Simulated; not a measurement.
Runs of the program on TiPd. The structure is cubic, space group Pm-3m (No. 221). Conventional cell: a = 3.180 Å, b = 3.180 Å, c = 3.180 Å, α = 90.00°, β = 90.00°, γ = 90.00°. Around Pd (site symmetry m-3m) lie 8 Ti at 2.75 Å. Ti (site symmetry m-3m) is surrounded by 8 Pd at 2.75 Å.

| task | level | cell | k mesh | points for each segment of the path | atoms under strain | gap on the mesh (eV) | pressure (GPa) | relaxed volume (Å³/atom) |
| --- | --- | --- | --- | --- | --- | --- | --- | --- |
| relaxation of cell and atoms | BLYP+D4 | relaxed | 8 × 8 × 8 | - | - | - | 0.0 | 16.04 |
| band structure | LDA | as given | 8 × 8 × 8 | 14 | - | none | -11.5 | - |
| relaxation of cell and atoms | BLYP+D3(BJ) | relaxed | 8 × 8 × 8 | - | - | - | 0.0 | (b) |
| band structure | PBE | as given | 8 × 8 × 8 | 14 | - | none | (a) | - |
| elastic constants | LDA | as given | 6 × 6 × 6 | - | clamped | none | -11.9 | - |

Alike in all rows: potentials or basis built-in PAW; no spin polarisation; cutoff (eV) 420; smearing fermi-dirac 0.05 eV.

Q: Fill in the values left out.

A: (a) -0.5; (b) 15.08.

Caveats: the PAW data sets come from PBE, with cores solved anew for the run's functional, which leaves a small shift of forces and pressure (some runs); the plane-wave basis is chosen anew once the cell has moved, so the energies of steps on either side of that aren't comparable (some runs); the cell is more than 3 GPa from zero pressure, which shifts response properties (some runs); the elastic tensor has a negative eigenvalue, so either the cell is unstable as it stands or the mesh is too thin (some runs).

A k mesh can miss the band edges, and the runs leave out spin-orbit coupling on Pd.

A gap of «none» marks a metal or a gap under the smearing width.

Wall times with 2 atoms in the input: BLYP+D4 cell relaxation, 1.1 s; LDA elastic-constant run, 1.3 s; BLYP+D3(BJ) cell relaxation, 1.4 s; PBE band structure, 1.4 s; LDA band structure, 1.9 s. They ran on 2 threads of AMD EPYC 9R45 (Zen 5) or Intel Xeon Platinum 8259CL (Skylake/Cascade Lake). Launch command: `dft run input.yaml --threads 2 --pin off --max-ram 5632MiB --backend cpu --events-out ev --progress --plain --runs-dir out`. Each time covers all that its run computed. The hosts were shared, so the times are rough. The program was a development build.
